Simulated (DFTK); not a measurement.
# InP (P6_3mc) in DFTK: settings compared

One crystal, InP, is run at these levels: PBEsol, TASK, RPBE, BJ06; tasks: band structure, equation of state.

Everything below comes from runs of DFTK 0.8.2. Logs are shortened: lines on timing, memory, paths and dates and some standing lists are left out, and cuts for length are marked.

### Step 1. The structure

The structure is hexagonal, space group P6_3mc (No. 186). The conventional cell has a = 4.168 Å, b = 4.168 Å, c = 6.840 Å, α = 90.00°, β = 90.00°, γ = 120.00°. In (site symmetry 3m) has 4 P at 2.55 to 2.56 Å as nearest neighbours. Around P (site symmetry 3m) lie 4 In at 2.55 to 2.56 Å.

Measurements of this composition are mostly on another form, of space group No. 216.

### Step 2. Band structure, PBEsol

run.jl reads:

```julia
using DFTK
using PseudoPotentialData
using Unitful, UnitfulAtomic
using LinearAlgebra, Printf
include("save.jl")
disable_threading()

lines     = readlines("InP.xyz")
cell_ang  = reshape(parse.(Float64, split(match(r"Lattice=\"([^\"]+)\"", lines[2])[1])), 3, 3)
lattice   = austrip(1u"Å") * cell_ang
symbols   = [Symbol(split(l)[1]) for l in lines[3:end]]
positions = [round.(cell_ang \ parse.(Float64, split(l)[2:4]); digits=9) for l in lines[3:end]]
pseudopotentials = Dict(:In => "In.upf", :P => "P.upf")
elements = Dict(s => ElementPsp(s, pseudopotentials; rcut=10.0) for s in unique(symbols))
atoms    = [elements[s] for s in symbols]

build_model(lattice, positions; symmetries=true) =
    model_DFT(lattice, atoms, positions;
              functionals=PBEsol(),
              temperature=austrip(0.05u"eV"),
              smearing=Smearing.FermiDirac(),
              symmetries)
Ecut  = 30.0  # hartree
kgrid = [5, 5, 3]
tol   = 1e-6
to_GPa = ustrip(uconvert(u"GPa", 1u"hartree/bohr^3"))

model = build_model(lattice, positions)
basis = PlaneWaveBasis(model; Ecut, kgrid)
display(basis)
scfres = self_consistent_field(basis;
                               tol,
                               nbandsalg=AdaptiveBands(model; n_bands_converge=23))
display(scfres.energies)
@printf "Fermi level: %.6f eV\n" ustrip(auconvert(u"eV", something(scfres.εF, NaN)))
forces = compute_forces_cart(scfres)
println("Forces (eV/Å)")
for (s, f) in zip(symbols, forces)
    @printf "%-3s %12.6f %12.6f %12.6f\n" s ustrip.(auconvert.(u"eV/Å", f))...
end
stress = compute_stresses_cart(scfres)
println("Stress (GPa)")
display(round.(stress * to_GPa; digits=4))
println("Levels at the first k-point (eV): ", round.(ustrip.(auconvert.(u"eV", scfres.eigenvalues[1][1:scfres.n_bands_converge])); digits=4))
save_scf!(scfres; forces, stress)

points = Dict("G" => [0.0, 0.0, 0.0], "A" => [0.0, 0.0, 0.5], "H" => [0.3333333333, 0.3333333333, 0.5], "K" => [0.3333333333, 0.3333333333, 0.0], "L" => [0.5, 0.0, 0.5], "M" => [0.5, 0.0, 0.0])
segments = [("G", "M", 6), ("M", "K", 4), ("K", "G", 7), ("G", "A", 3), ("A", "L", 6), ("L", "H", 4), ("H", "A", 7), ("L", "M", 3), ("K", "H", 3)]
kcoords = vcat([[points[a] + t * (points[b] - points[a]) for t in range(0, 1, n)] for (a, b, n) in segments]...)
bands = compute_bands(scfres, ExplicitKpoints(kcoords); n_bands=25, tol=1e-5)
for (k, ε) in zip(bands.basis.kpoints, bands.eigenvalues)
    @printf "%d %8.4f %8.4f %8.4f " k.spin k.coordinate...
    println(join([@sprintf("%9.4f", e) for e in ustrip.(auconvert.(u"eV", ε .- scfres.εF))]))
end
results["band_energies"] = rows(bands.eigenvalues); results["band_kpoints"] = rows(kcoords)
```

InP.xyz reads:

```xyz
4
Lattice="4.1681106533 0.0000000000 0.0000000000 -2.0840553266 3.6096897115 0.0000000000 0.0000000000 0.0000000000 6.8399900700" Properties=species:S:1:pos:R:3 pbc="T T T"
In    -0.0000000002      2.4064598078      0.0013423481
In     2.0840553269      1.2032299037      3.4213373831
P     -0.0000000002      2.4064598078      2.5636607682
P      2.0840553269      1.2032299037      5.9836558032
```

Potentials or basis: SPMS 1.0 (PBE).

The run is started by

```
$ julia --threads=1 run.jl  # save.jl only writes the numbers to a file and isn't shown; printed stress counts tension as positive; times include loading and compiling
```

Output:

```text
PlaneWaveBasis discretization:

    Ecut                 : 30.0 Ha
    fft_size             : (48, 48, 72), 165888 total points
    kgrid                : MonkhorstPack([5, 5, 3])
    num.   red. kpoints  : 75
    num. irred. kpoints  : 15

    Discretized Model(gga_x_pbe_sol+gga_c_pbe_sol, 3D):
        lattice (in Bohr)    : [7.87659   , -3.93829  , 0         ]
                               [0         , 6.82132   , 0         ]
                               [0         , 0         , 12.9257   ]
        unit cell volume     : 694.48 Bohr³

        atoms                : In₂P₂
        atom potentials      : ElementPsp(:In, "In.upf")
                               ElementPsp(:In, "In.upf")
                               ElementPsp(:P, "P.upf")
                               ElementPsp(:P, "P.upf")

        num. electrons       : 36
        spin polarization    : none
        temperature          : 0.0018375 Ha
        smearing             : DFTK.Smearing.FermiDirac()

        terms                : Kinetic()
                               AtomicLocal()
                               AtomicNonlocal()
                               Ewald(nothing)
                               PspCorrection()
                               Hartree()
                               Xc(gga_x_pbe_sol, gga_c_pbe_sol)
                               Entropy()
n     Energy            log10(ΔE)   log10(Δρ)   Diag   Δtime
---   ---------------   ---------   ---------   ----   ------
  1   -136.3969234414                   -0.82    5.2    14.7s
  2   -136.4323729022       -1.45       -1.38    1.0    6.68s
  3   -136.4350401212       -2.57       -1.91    3.1    9.16s
  4   -136.4351676727       -3.89       -2.55    1.5    6.62s
  5   -136.4351803756       -4.90       -3.15    2.7    8.60s
  6   -136.4351811665       -6.10       -3.56    2.6    8.54s
  7   -136.4351812896       -6.91       -4.34    2.3    7.07s
  8   -136.4351812964       -8.17       -4.49    3.1    9.86s
  9   -136.4351812976       -8.93       -5.07    1.0    6.17s
 10   -136.4351812978       -9.73       -5.37    2.5    8.54s
 11   -136.4351812978      -10.62       -6.23    1.3    6.28s
Energy breakdown (in Ha):
    Kinetic             71.5610759
    AtomicLocal         -91.8911469
    AtomicNonlocal      -23.9806350
    Ewald               -88.9734516
    PspCorrection       4.4872511
    Hartree             30.9738713
    Xc                  -38.6121422
    Entropy             -0.0000039

    total               -136.435181297781
Fermi level: 4.176945 eV
Forces (eV/Å)
In      0.000011     0.000006     0.004596
In     -0.000000     0.000012     0.004596
P       0.000001    -0.000000    -0.004635
P      -0.000000     0.000000    -0.004635
Stress (GPa)
3×3 StaticArraysCore.SMatrix{3, 3, Float64, 9} with indices SOneTo(3)×SOneTo(3):
  0.5348   0.0     0.0
  0.0      0.5348  0.0
 -0.0     -0.0     0.6763
Levels at the first k-point (eV): [-10.4163, -10.3032, -10.297, -10.297, -10.2759, -10.2759, -10.1753, -10.1753, -10.1429, -10.1429, -7.5844, -5.9, -1.8701, 2.8584, 2.8584, 3.7754, 3.8842, 3.8842, 4.4318, 4.9618, 7.7312, 7.7312, 8.0252]
1   0.0000   0.0000   0.0000  -14.5933 -14.4801 -14.4740 -14.4740 -14.4528 -14.4528 -14.3523 -14.3523 -14.3199 -14.3199 -11.7614 -10.0769  -6.0471  -1.3185  -1.3185  -0.4016  -0.2928  -0.2928   0.2549   0.7849   3.5542   3.5542   3.8483   5.0635   5.0635
1   0.1000   0.0000   0.0000  -14.5986 -14.4874 -14.4748 -14.4692 -14.4472 -14.4468 -14.3544 -14.3519 -14.3233 -14.3186 -11.6613 -10.0040  -5.9940  -2.0349  -1.4913  -1.2981  -0.5073  -0.4003   1.0743   1.4177   3.3427   3.7503   4.0421   4.9537   5.3745
1   0.2000   0.0000   0.0000  -14.6126 -14.5187 -14.4645 -14.4580 -14.4317 -14.4313 -14.3597 -14.3492 -14.3317 -14.3152 -11.3720  -9.8040  -5.8796  -3.1378  -2.5502  -1.8715  -0.8497  -0.6743   1.7482   1.8895   3.5321   4.1090   4.1541   5.3543   5.7884
1   0.3000   0.0000   0.0000  -14.6300 -14.5560 -14.4529 -14.4473 -14.4133 -14.4120 -14.3659 -14.3416 -14.3413 -14.3105 -10.9301  -9.5496  -5.8720  -3.9433  -3.6580  -2.2542  -1.3885  -0.9837   1.6709   2.0992   3.6535   4.2720   4.3842   5.9048   6.3885
1   0.4000   0.0000   0.0000  -14.6436 -14.5854 -14.4445 -14.4415 -14.3997 -14.3961 -14.3711 -14.3477 -14.3320 -14.3058 -10.4244  -9.3997  -6.0438  -4.7695  -3.8890  -2.5202  -1.9663  -1.2112   1.4962   2.1400   3.3841   4.3966   4.7251   5.9533   6.7394
1   0.5000   0.0000   0.0000  -14.6485 -14.5967 -14.4417 -14.4400 -14.3949 -14.3897 -14.3736 -14.3497 -14.3275 -14.3038 -10.1307  -9.4237  -6.0907  -5.2066  -3.7830  -2.6142  -2.2592  -1.2934   1.4332   2.1241   3.2744   4.3773   5.1998   5.5343   6.9076
[... 35 lines left out ...]
1   0.3333   0.3333   0.2500  -14.6162 -14.6162 -14.4430 -14.4121 -14.4121 -14.4083 -14.3483 -14.3414 -14.3414 -14.3268  -9.5783  -9.5783  -5.7983  -5.7983  -4.0095  -2.9315  -2.3260  -2.3260   2.8071   3.0020   3.0020   5.2521   5.2521   5.6037   7.2317
1   0.3333   0.3333   0.5000  -14.6148 -14.6148 -14.4222 -14.4222 -14.4163 -14.4163 -14.3414 -14.3414 -14.3375 -14.3375  -9.5600  -9.5600  -5.9851  -5.9851  -3.5362  -3.5362  -1.7440  -1.7440   2.1172   2.1172   4.2535   4.2535   5.1933   5.1933   7.1764
```

Run time: 5.5 min. Hardware: 1 thread of Intel Xeon 6975P-C (Granite Rapids), shared host; peak memory 2.3 GiB.

Results:

```
Free energy             : -3712.5904 eV
Largest force           : 0.005 eV/Å
Band gap on the k mesh  : 0.55 eV, direct
Band gap along the path : 0.55 eV, direct
```

Forces on the atoms (eV/Å):
```
In   0.000  0.000  0.005
In   0.000  0.000  0.005
P    0.000  0.000 -0.005
P    0.000  0.000 -0.005
```

Levels at the corners of the path, in eV from the valence-band top:
```tsv
point	band 15	band 16	band 17	band 18	band 19	band 20	band 21	band 22
Γ	-1.03	-0.11	0.00	0.00	0.55	1.08	3.85	3.85
M	-3.49	-2.32	-1.97	-1.00	1.73	2.42	3.57	4.67
K	-3.89	-2.56	-2.56	-2.32	2.48	4.19	4.19	6.16
Γ	-1.03	-0.11	0.00	0.00	0.55	1.08	3.85	3.85
A	-0.57	-0.57	-0.57	-0.57	1.65	1.65	4.45	4.45
L	-1.81	-1.81	-1.75	-1.75	1.64	1.64	3.19	3.19
H	-3.24	-3.24	-1.45	-1.45	2.41	2.41	4.55	4.55
A	-0.57	-0.57	-0.57	-0.57	1.65	1.65	4.45	4.45
L	-1.81	-1.81	-1.75	-1.75	1.64	1.64	3.19	3.19
M	-3.49	-2.32	-1.97	-1.00	1.73	2.42	3.57	4.67
K	-3.89	-2.56	-2.56	-2.32	2.48	4.19	4.19	6.16
H	-3.24	-3.24	-1.45	-1.45	2.41	2.41	4.55	4.55
```

Caveat: the cutoff is short for these potentials, so energies and forces aren't converged, fitted volumes are rough and the log's stress (off by 3 to 10 GPa or more in trials) isn't used; the potentials were made for another functional, which shifts forces and pressure; spin-orbit coupling is left out, which moves the levels of the heavy elements.

### Step 3. Band structure, TASK

run.jl, as its differences from that of step 2:

```diff
@@ -7,9 +7,13 @@
 
-lines     = readlines("InP.xyz")
-cell_ang  = reshape(parse.(Float64, split(match(r"Lattice=\"([^\"]+)\"", lines[2])[1])), 3, 3)
-lattice   = austrip(1u"Å") * cell_ang
-symbols   = [Symbol(split(l)[1]) for l in lines[3:end]]
-positions = [round.(cell_ang \ parse.(Float64, split(l)[2:4]); digits=9) for l in lines[3:end]]
-pseudopotentials = Dict(:In => "In.upf", :P => "P.upf")
-elements = Dict(s => ElementPsp(s, pseudopotentials; rcut=10.0) for s in unique(symbols))
+# lattice vectors are the columns
+lattice = austrip(1u"Å") * [  4.1681106533  -2.0840553266            0.0;
+                      0.0   3.6096897115            0.0;
+                      0.0            0.0     6.83999007]
+symbols   = [:In, :In, :P, :P]
+positions = [[0.3333333333, 0.6666666667, 0.00019625],
+             [0.6666666667, 0.3333333333, 0.50019625],
+             [0.3333333333, 0.6666666667, 0.37480475],
+             [0.6666666667, 0.3333333333, 0.87480475]]
+pseudopotentials = PseudoFamily("cp2k.nc.sr.pbe.v0_1.largecore.gth")
+elements = Dict(s => ElementPsp(s, pseudopotentials) for s in unique(symbols))
 atoms    = [elements[s] for s in symbols]
@@ -18,3 +22,3 @@
     model_DFT(lattice, atoms, positions;
-              functionals=PBEsol(),
+              functionals=[:mgga_x_task, :lda_c_pw],
               temperature=austrip(0.05u"eV"),
@@ -22,3 +26,3 @@
               symmetries)
-Ecut  = 30.0  # hartree
+Ecut  = 32.0  # hartree
 kgrid = [5, 5, 3]
@@ -32,3 +36,3 @@
                                tol,
-                               nbandsalg=AdaptiveBands(model; n_bands_converge=23))
+                               nbandsalg=AdaptiveBands(model; n_bands_converge=13))
 display(scfres.energies)
@@ -49,3 +53,3 @@
 kcoords = vcat([[points[a] + t * (points[b] - points[a]) for t in range(0, 1, n)] for (a, b, n) in segments]...)
-bands = compute_bands(scfres, ExplicitKpoints(kcoords); n_bands=25, tol=1e-5)
+bands = compute_bands(scfres, ExplicitKpoints(kcoords); n_bands=15, tol=1e-5)
 for (k, ε) in zip(bands.basis.kpoints, bands.eigenvalues)
```

Potentials or basis: cp2k.nc.sr.pbe.v0_1.largecore.gth (PBE, GTH, large core).

The run is started by

```
$ julia --threads=1 run.jl  # save.jl only writes the numbers to a file and isn't shown; printed stress counts tension as positive; times include loading and compiling
```

Run time: 6 min. Hardware: 1 thread of Intel Xeon 6975P-C (Granite Rapids), shared host; peak memory 2 GiB.

The run converged. Its results:

* Free energy: -471.4306 eV
* Band gap on the k mesh: 1.52 eV, direct
* Band gap along the path: 1.52 eV, direct

Forces on the atoms (eV/Å):
```
In   0.000  0.000  0.003
In   0.000  0.000  0.003
P    0.000  0.000 -0.003
P    0.000  0.000 -0.003
```

Levels at the corners of the path, in eV from the valence-band top:
```csv
point,band 4,band 5,band 6,band 7,band 8,band 9,band 10,band 11,band 12,band 13
Γ,-1.07,-1.07,-0.10,0.00,0.00,1.52,2.01,4.86,4.86,5.20
M,-5.25,-3.63,-2.44,-1.96,-1.04,2.76,3.42,4.75,5.77,6.90
K,-5.65,-4.01,-2.64,-2.64,-2.40,3.73,5.22,5.22,7.71,7.71
Γ,-1.07,-1.07,-0.10,0.00,0.00,1.52,2.01,4.86,4.86,5.20
A,-3.72,-0.59,-0.59,-0.59,-0.59,2.62,2.62,5.52,5.52,5.52
L,-6.11,-1.89,-1.89,-1.84,-1.84,2.64,2.64,4.34,4.34,7.88
H,-6.09,-3.34,-3.34,-1.52,-1.52,3.38,3.38,6.06,6.06,6.92
A,-3.72,-0.59,-0.59,-0.59,-0.59,2.62,2.62,5.52,5.52,5.52
L,-6.11,-1.89,-1.89,-1.84,-1.84,2.64,2.64,4.34,4.34,7.88
M,-5.25,-3.63,-2.44,-1.96,-1.04,2.76,3.42,4.75,5.77,6.90
K,-5.65,-4.01,-2.64,-2.64,-2.40,3.73,5.22,5.22,7.71,7.71
H,-6.09,-3.34,-3.34,-1.52,-1.52,3.38,3.38,6.06,6.06,6.92
```

Caveat: the cutoff is short for these potentials, so energies and forces aren't converged, fitted volumes are rough and the log's stress (off by 3 to 10 GPa or more in trials) isn't used; the program warned that the kinetic-energy density falls under its von Weizsäcker bound, which can give unphysical results; the potentials were made for another functional, which shifts forces and pressure; spin-orbit coupling is left out, which moves the levels of the heavy elements; this set keeps more shells in the core, which shifts pressures and gaps.

(Part 1 of 2 ends here.)
